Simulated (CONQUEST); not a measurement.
## GaAgSe2 under changes of volume

One of the cells (24.422 Å³/atom); the others are scaled copies at fixed shape and fractional positions:

```xyz
16
Lattice="5.9921 0.0000 0.0000 0.0000 5.9921 0.0000 0.0000 0.0000 10.8830" Properties=species:S:1:pos:R:3 pbc="T T T"
Ag    0.0000    2.9960    2.7207
Ag    2.9960    0.0000    8.1623
Ag    0.0000    0.0000    0.0000
Ag    2.9960    2.9960    5.4415
Se    1.4980    4.7236    4.0811
Se    4.4941    1.7275    9.5226
Se    1.2685    1.4980    6.8019
Se    4.2646    4.4941    1.3604
Se    1.4980    4.2646    9.5226
Se    4.4941    1.2685    4.0811
Se    1.7275    1.4980    1.3604
Se    4.7236    4.4941    6.8019
Ga    0.0000    2.9960    8.1623
Ga    2.9960    0.0000    2.7207
Ga    0.0000    0.0000    5.4415
Ga    2.9960    2.9960    0.0000
```

| Item | Value |
| --- | --- |
| Program | CONQUEST 1.3 |
| Functional | PBE |
| Potentials or basis | PseudoDojo NC PBE, DZ, grid of 60 × 60 × 108 points |
| k mesh | 5 × 5 × 3 |
| Occupations | fermi-dirac, width 0.05 eV |
| Spin | no spin polarisation |

```csv
volume (Å³/atom),energy over the lowest point (meV/atom),pressure (GPa),gap on the mesh (eV),largest force (eV/Å)
22.957,105.32,10.5,0.75,0.690
23.445,76.07,8.7,0.66,0.636
23.934,51.83,7.1,0.58,0.606
24.422,32.77,5.4,0.50,0.538
24.911,?,?,?,?
25.399,7.32,3.0,0.36,0.468
25.888,0.00,1.8,0.29,0.412
```

Question: What does the run at 24.911 Å³/atom give?

Answer: Energy over the lowest point 18.21 meV/atom; pressure 4.2 GPa; gap on the mesh 0.43 eV; largest force 0.496 eV/Å.

Worked out: A Birch-Murnaghan fit of order 3 (a polynomial in V^(-2/3)) to the other rows has no minimum within the range. It gives 18.03 meV/atom at 24.911 Å³/atom, against the run's 18.21, and -dE/dV = 4.2 GPa, against 4.2. A straight line through the other rows of the gap, of slope -3.8 eV per unit of ln V, gives 0.43 eV, against the run's 0.43.

Energies are extrapolated to zero smearing.

Caveats: the atomic basis is small; an odd mesh through Γ misses points on the zone boundary, where band edges often lie; the basis of atomic orbitals isn't converged, which shifts pressures, moduli and gaps. Spin-orbit coupling on Ag, Ga, Se is left out.

Timing: 7 timed runs behind this (PBE equation of state) took 1.9 to 2.4 min of wall time each (median 2.3 min), on one thread of Intel Xeon Platinum 8488C (Sapphire Rapids). Launch command: `OMP_NUM_THREADS=1 Conquest`. The hosts were shared with other jobs, which can slow a run.
